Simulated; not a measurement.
# Cr (P-1): relaxation of cell and atoms with PBE+U

Aim: the relaxation of cell and atoms of Cr with PBE+U.

All numbers are computed with an electronic-structure code; they aren't measurements. Logs are shortened: lines on timing, memory, paths and dates and some standing lists are left out, and cuts for length are marked.

### 1 The cell of the first run

The typed cell holds 2 atoms: a = 2.721 Å, b = 2.676 Å, c = 4.414 Å, α = 88.29°, β = 90.41°, γ = 118.90°.

This isn't the form of Cr at room conditions, which is bcc.

### 2 Relaxation of cell and atoms, PBE+U, non-collinear spin, antiferromagnetic start (cell strained at random at fixed volume)

input.yaml

```yaml
crystal:
  lattice:
    - [2.720817, 0.038965, -0.010018]
    - [-1.326664, 2.324026, 0.040131]
    - [-0.016278, 0.065898, 4.413839]
  atoms:
    - { symbol: Cr, position: [0.6666666667, 0.3333333333, 0.75], spin: 3.0, spin_axis: [0.57735, 0.57735, 0.57735] }
    - { symbol: Cr, position: [0.3333333333, 0.6666666667, 0.25], spin: 3.0, spin_axis: [-0.57735, -0.57735, -0.57735] }
kpoints:
  mp_grid: { grid: [8, 8, 5] }
scf:
  occupations: { method: gaussian, width: 0.01 }
hamiltonian:
  xc: pbe
  pseudopotentials: { kind: all_electron, lapw: { basis_error: 0.001 } }
  hubbard:
    sites: [{ species: Cr, l: d, u_eff: 3 }]
    double_counting: fll
    projectors: ortho-atomic
magnetization:
  noncollinear: true
output:
  forces: true
  stress: true
  hubbard: {}
relax:
  f_tol: 0.02
  max_steps: 60
  cell: {}
```

Potentials or basis: all-electron LAPW, scalar-relativistic.

Launch:

```console
$ dft run input.yaml --threads 2 --pin off --max-ram 6144MiB --backend cpu --events-out ev --progress --plain --runs-dir out
```

Output:

```text
Warning: RAYON_NUM_THREADS=2 ignored (pool sized by the plan → 2); use --threads N
The last accepted step is kept in <dir> (removed where the run ends without a failure and the disk answers)
Cr: projections on atomic orbitals take those of the free atom 1s2 2s2 2p6 3s2 3p6 3d5 4s1, of charge +0.00 (hamiltonian.pseudopotentials.projection_atoms)
LAPW: plane waves up to 8.520 Å⁻¹, error target 1.0e-3 eV per atom; small_component_spin mean_spin; Cr in spheres of 1.293 Å, 14 of its electrons in bands, Dirac shells [] (how accurate: hamiltonian.pseudopotentials.lapw.basis_error, Limitations)
Engine: dft, aarch64-unknown-linux-gnu
Pseudopotentials: kind: all_electron
Pseudopotential: Cr, LAPW, valence charge 14, lapw/all_electron/scalar/gaussian/Cr, Koelling and Harmon's equation, gaussian nucleus
Functional definition: PBE
  parameter kappa = 0.804
  parameter beta = 0.06672455060314922
  exchange = pbe_x(kappa = kappa, mu = beta*pi^2/3)
  correlation = pbe_c(beta = beta)
this run first makes a single point of its starting geometry on two collinear spin channels, or without spin where it has no moments, for its own SCFs to start from. `scf.lower_state_search: off` leaves that single point out
Crystal: 2 atoms, lattice volume = 28.131 Å³
Basis set: ecut = 276.54364595174894 eV, 301 PW (Γ), exchange–correlation at level 2
Bands: 21, of which v1, the nominal top of the filled ones, is band 14 counted from 1 (13 counted from 0)
Symmetry: 1 space group operations
Space group: P1 (ITA 1), of the structure as read, at distance tolerance 3.0e-5 Å
Magnetic group: BNS 2.6 (UNI 6), of the structure as read, at distance tolerance 3.0e-5 Å
k-points: 162 of 320 (time reversal used)
Non-local potential: Cr, projectors of the file, none
Initial density: superposition of atomic densities (chi_scale 0.1, normalization cell)
Starting moments: Σ|m| = 6 μB on 2 of 2 sites
Starting magnetic order: antiferromagnet; an inversion exchanges its spin sublattices: spin-degenerate at every k-point
Initial wavefunctions: plane waves of lowest kinetic energy (no species holds an atomic orbital)
Functional: x = pbe(κ = 0.804, μ = 0.2195149727645171), c = pbe(β = 0.06672455060314922)
iter 1 solved again at ethr=2.24e-3 eV; its pass at ethr=1.00e-1 eV (dr2=6.27e-1 eV) is discarded
SCF iter   1: F=—  HF=-57187.203206 eV  |F-HF|=—  |Δ(HF+E_count)|=         —  Δρ=3.26e-2 (↑3.26e-2 ↓3.26e-2)  dr2=6.29e-1  dr2_m=3.97e-2  M=0.000 μB ∫|m|=5.956 μB  β_m=1.00  ethr=2.24e-3  ⟨swp⟩=2.0  Hψ=44576  notcnv=0
preconditioner: auto → none  [insulator: Δε(μ)=0.018 eV  Ē_g=6.548 eV  σ=0.010 eV  W_gap=0.79  n_scr=8 (ndim 8)  ℏωp=24.3 eV  f_vac=0.000  D(μ)=0.65/eV (n_scr^D=2)  ε∞_Penn≈14.7]
[... 167 lines left out ...]
  E_smearing   = -0.000072  (= −TS)
  E_closure    = 0.000000  (closes the sum)
  E_atoms      = -57172.486459  (free atoms, spherical and without spin; not in F)
  Σ components = -57187.582893   (vs F -57187.582893, Δ=0.00e0)
  Basis errors (estimates in eV, not in F): energy 2.2e-4 per atom: plane waves 1.6e-4 (8.4e-5 summed), levels above the bands 0.0e0, relativity 1.7e-8, radial functions 6.5e-5, core shells 8.1e-10; eigenvalues (radial functions only) 4.0e-7; not estimated: angular momenta, meshes, grids; target (lapw.basis_error) 1.0e-3; muffin-tin radii Cr 1.437 Å
--- Hubbard shell moments (per corrected site; Tr N, ν in electrons; μ in μ_B) ---
  shell 0: Tr N=4.9605  μ_S=(+2.6395, +2.6395, +2.6395)  μ_L=(-0.0000, -0.0000, -0.0000)  μ=(+2.6395, +2.6395, +2.6395)  ν=0.0000 along (+0.577, +0.577, +0.577)
  shell 1: Tr N=4.9605  μ_S=(-2.6395, -2.6395, -2.6395)  μ_L=(+0.0000, +0.0000, +0.0000)  μ=(-2.6395, -2.6395, -2.6395)  ν=0.0000 along (-0.577, -0.577, -0.577)
--- Forces (eV/Å), atoms counted from 1 ---
  atom   1  Cr    -0.00031183     0.00038199    -0.00028403
  atom   2  Cr     0.00031183    -0.00038199     0.00028403
  max |Σ_I F_I| component: 0.00e0 eV/Å
--- Stress (GPa, compression-positive) ---
       -0.014599      -0.005707      -0.001244
       -0.005707      -0.012756       0.000313
       -0.001244       0.000313       0.010043
  P = ⅓ Tr σ = -0.0058 GPa (-0.058 kbar)
--- Band table (eV; the first three rows and the last of 320) ---
  k-point 0: bands = ["-60.9319", "-60.9319", "-56.9022", "-56.9022", "-32.3291", "-32.3291", "-32.2806", "-32.2806", "-32.2775", "-32.2775", "-28.3886", "-28.3886", "-28.2702", "-28.2702", "-28.2628", "-28.2628", "4.7629", "4.7629", "7.6897", "7.6897", "8.8020", "8.8020", "8.9160", "8.9160", "9.4946", "9.4946", "9.5488", "9.5488", "11.6860", "11.6860", "13.3412", "13.3412", "15.1547", "15.1547", "15.3135", "15.3135"]
  k-point 1: bands = ["-60.9336", "-60.9336", "-56.9005", "-56.9005", "-32.3282", "-32.3282", "-32.2805", "-32.2805", "-32.2775", "-32.2775", "-28.3902", "-28.3902", "-28.2703", "-28.2703", "-28.2629", "-28.2629", "5.0314", "5.0314", "7.6663", "7.6663", "8.7956", "8.7956", "8.9086", "8.9086", "9.4880", "9.4880", "9.5386", "9.5386", "10.4334", "10.4334", "14.0010", "14.0010", "15.1946", "15.1946", "15.3581", "15.3581"]
  k-point 2: bands = ["-60.9366", "-60.9366", "-56.8976", "-56.8976", "-32.3268", "-32.3268", "-32.2805", "-32.2805", "-32.2774", "-32.2774", "-28.3928", "-28.3928", "-28.2703", "-28.2703", "-28.2630", "-28.2630", "5.6532", "5.6532", "7.4913", "7.4913", "8.7861", "8.7861", "8.8974", "8.8974", "9.1188", "9.1188", "9.4759", "9.4759", "9.5210", "9.5210", "14.3072", "14.3072", "15.2749", "15.2749", "15.4429", "15.4429"]
  k-point 319: bands = ["-60.9268", "-60.9268", "-56.8996", "-56.8996", "-32.3228", "-32.3228", "-32.3119", "-32.3119", "-32.2911", "-32.2911", "-28.3864", "-28.3864", "-28.3024", "-28.3024", "-28.2796", "-28.2796", "6.0397", "6.0397", "8.0274", "8.0274", "8.4622", "8.4622", "8.7075", "8.7075", "9.3607", "9.3607", "9.3979", "9.3979", "11.6366", "11.6366", "14.4437", "14.4437", "14.7676", "14.7676", "15.7871", "15.7871"]
Occupation matrices written to <dir>
--- Relaxed structure (7 steps of the walk, 7 accepted, 1 SCFs on fresh bases) ---
  F+E_penalty+E_count = -57187.58289285 eV   max|allowed force component| = 3.820e-4 eV/Å   (the final SCF, on the basis selected at the relaxed cell)
  cell:  # Å, volume = 38.6256 Å³
    - [3.125184160471517, 0.028840281690112927, -0.002805827222750982]
    - [-1.5373784534238182, 2.6643270307691878, 0.004634305210982667]
    - [-0.00573485168881396, 0.012163868155314853, 4.614312603278935]
  atoms:
    - { symbol: Cr, position: [0.6742842992854277, 0.3369307087474737, 0.7500061714400532] }
    - { symbol: Cr, position: [0.3257157007145724, 0.6630692912525261, 0.2499938285599471] }
--- Occupation matrices: 2 shells (run DFT+U table (ortho-atomic); ε = 5.71e-3) ---
  Cr0 d_3D: site group C1 (1)
  Cr0 d_3D spinor Tr n = 4.9605  λ = 0.028 0.029 0.045 0.046 0.047 0.932 0.948 0.955 0.964 0.966  [2× x2-y2 0.50 A(1.00) | 3× yz 0.33 A(1.00) | z2 1.00 A(1.00) | xy 0.75 A(1.00) | x2-y2 0.75 A(1.00) | 2× xz 0.50 A(1.00)]
  Cr1 d_3D: site group C1 (1)
  Cr1 d_3D spinor Tr n = 4.9605  λ = 0.028 0.029 0.045 0.046 0.047 0.932 0.948 0.955 0.964 0.966  [2× x2-y2 0.50 A(1.00) | 3× yz 0.33 A(1.00) | z2 1.00 A(1.00) | xy 0.75 A(1.00) | x2-y2 0.75 A(1.00) | 2× xz 0.50 A(1.00)]
  Tr n, λ and their labels are of the run-group-symmetrised matrices; stabiliser: 4 of 4 elements of G0×{1,Θ} up to a turn of all spins (closed), max defect 1.8e-11 at τ = 1.2e-3
```

occupations.tsv:

```text
# site	symbol	l	channel	k	occupation	cluster	real_ylm_label	real_ylm_weight	cubic_label	cubic_weight	pseudocubic_irrep	site_irrep	w_site_irrep	cell_site_irrep	w_cell_site_irrep
# projection_atom_Cr: 1s2 2s2 2p6 3s2 3p6 3d5 4s1
# site_irrep/w_site_irrep = the cluster's dominant irrep under the shell's site group (Mulliken, in the setting of the per-shell frame z, x; double-valued rows on a spinor block under rep=spin_orbital) and its weight, the cluster's purity; - without a site group
[... 28 lines left out ...]
1	Cr	2_3D	spinor	8	0.964007	5	xz	0.5000	xz	0.5000	-	A	1.0000	-	-
1	Cr	2_3D	spinor	9	0.966450	5	xz	0.5000	xz	0.5000	-	A	1.0000	-	-
# Tr n = 4.960474
```

Wall time 39 min (2 threads of Arm Neoverse V1, shared host); peak memory 2.6 GiB.

What came out:

```
Free energy                            : -57187.5829 eV
Relaxed volume                         : 19.31 Å³/atom
Relaxed cell                           : a = 3.125 Å, b = 3.076 Å, c = 4.614 Å, α = 89.75°, β = 90.12°, γ = 119.46°
Space group after relaxing (to 0.05 Å) : Cmcm (No. 63)
Energy gained by relaxing              : 504.7 meV/atom
Ionic steps                            : 8
Pressure after relaxing                : 0.0 GPa
Band gap on the k mesh                 : none (metal or under the smearing width)
Net moment                             : 0.00 μB per cell
Absolute moment                        : 8.94 μB per cell
```

Step by step:
| step | energy change (eV) | largest force (eV/Å) | volume (Å³) |
| --- | --- | --- | --- |
| 1 | 0.0000 | 0.1014 | 28.13 |
| 2 | -0.6032 | 0.0513 | 31.32 |
| 3 | -0.9116 | 0.0278 | 34.77 |
| 4 | -1.0055 | 0.1381 | 38.32 |
| 5 | -1.0086 | 0.0051 | 38.42 |
| 6 | -1.0091 | 0.0033 | 38.58 |
| 7 | -1.0091 | 0.0006 | 38.63 |
| 8 | -1.0094 | 0.0006 | 38.63 |

Final structure:
```yaml
crystal:
  lattice:
    - [3.12518, 0.02884, -0.00281]
    - [-1.53738, 2.66433, 0.00463]
    - [-0.00573, 0.01216, 4.61431]
  atoms:
    - { symbol: Cr, position: [0.67428, 0.33693, 0.75001] }
    - { symbol: Cr, position: [0.32572, 0.66307, 0.24999] }
```

Moments on the atoms (μB; x, y, z):
```
Cr   2.12  2.12  2.12
Cr  -2.12 -2.12 -2.12
```

Caveat: the k mesh is thin for a metal, which can move the energy by tens of meV per atom; the magnetic state may not be the lowest; the electronic state changed during the relaxation; the volume moved by over 15 %; the U is typed as a test and isn't derived for this compound.
